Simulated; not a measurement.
## LiGaH₄ — quadrupolar parameters

The cell is a Materials Project structure (computed, not necessarily an observed phase), taken as it stands.

Space group P2_1/c (No. 14); a = 4.8831, b = 7.8366, c = 8.0283 Å, β = 112.77°.

```
site  Wyckoff  site symmetry       x       y       z
  Li       4e              1  0.4208  0.4600  0.6775
  Ga       4e              1  0.1591  0.7943  0.4329
  H9       4e              1  0.8040  0.1051  0.7293
 H13       4e              1  0.6358  0.3761  0.5237
 H17       4e              1  0.2621  0.9083  0.6101
 H21       4e              1  0.8229  0.7350  0.3767
```

One atom of each set is listed.

Level of theory: DFT, r2SCAN, plane waves and PAW, scalar-relativistic, 500 eV cutoff, Γ-centred 6×4×4 k-points, Fermi–Dirac smearing 0.02 eV.

C_Q = eQV_zz/h, which is 24.18 MHz for Q = 1 b and V_zz = 10²¹ V/m²; η = (V_xx − V_yy)/V_zz.

Li-6: I = 1, Q = -0.8080 mb; ⁶⁹Ga: I = 3/2, Q = 171.0 mb; H-2: I = 1, Q = 2.858 mb. Q values from Pyykkö, Mol. Phys. 116, 1328 (2018).

**Question.** Give the quadrupolar parameters of the distinct sites.

**Answer.** 

```json
{"site": "Li", "atoms": "4", "first shell": "5 H at 1.85–2.02 Å", "V_zz (10²¹ V/m²)": "0.041", "η": "0.11", "C_Q (MHz)": "-0.001"}
{"site": "Ga", "atoms": "4", "first shell": "4 H at 1.59–1.62 Å", "V_zz (10²¹ V/m²)": "3.26", "η": "0.11", "C_Q (MHz)": "13.5"}
{"site": "H9", "atoms": "4", "first shell": "1 Ga at 1.59 Å, 1 Li at 1.92 Å, angle 151°; also 1 Ga at 3.03 Å, 1 Li at 3.29 Å", "V_zz (10²¹ V/m²)": "1.18", "η": "0.04", "C_Q (MHz)": "0.081"}
{"site": "H13", "atoms": "4", "first shell": "1 Ga at 1.62 Å, 2 Li at 2.00–2.02 Å", "V_zz (10²¹ V/m²)": "0.89", "η": "0.36", "C_Q (MHz)": "0.062"}
{"site": "H17", "atoms": "4", "first shell": "1 Ga at 1.59 Å, 1 Li at 1.85 Å, angle 144°; also 2 Ga at 3.04–3.24 Å", "V_zz (10²¹ V/m²)": "1.19", "η": "0.09", "C_Q (MHz)": "0.082"}
{"site": "H21", "atoms": "4", "first shell": "1 Ga at 1.59 Å, 1 Li at 1.88 Å, angle 142°; also 1 Li at 3.11 Å", "V_zz (10²¹ V/m²)": "1.14", "η": "0.10", "C_Q (MHz)": "0.079"}
```

At H9, H17 and H21 V_zz points along the shorter of its two bonds, to Ga (within 7°) in each case. At H13 V_zz points along its shortest bond, to Ga (within 1°).

Run time: the run behind this (24 atoms in its input) took 1.8 min (wall time) on one thread of Arm Neoverse V2. The command was `dft run input.yaml --threads 1 --pin off --max-ram 2560MiB --backend cpu --events-out ev --progress --plain --runs-dir out`. The host was shared, so the time is rough. The program was a development build.
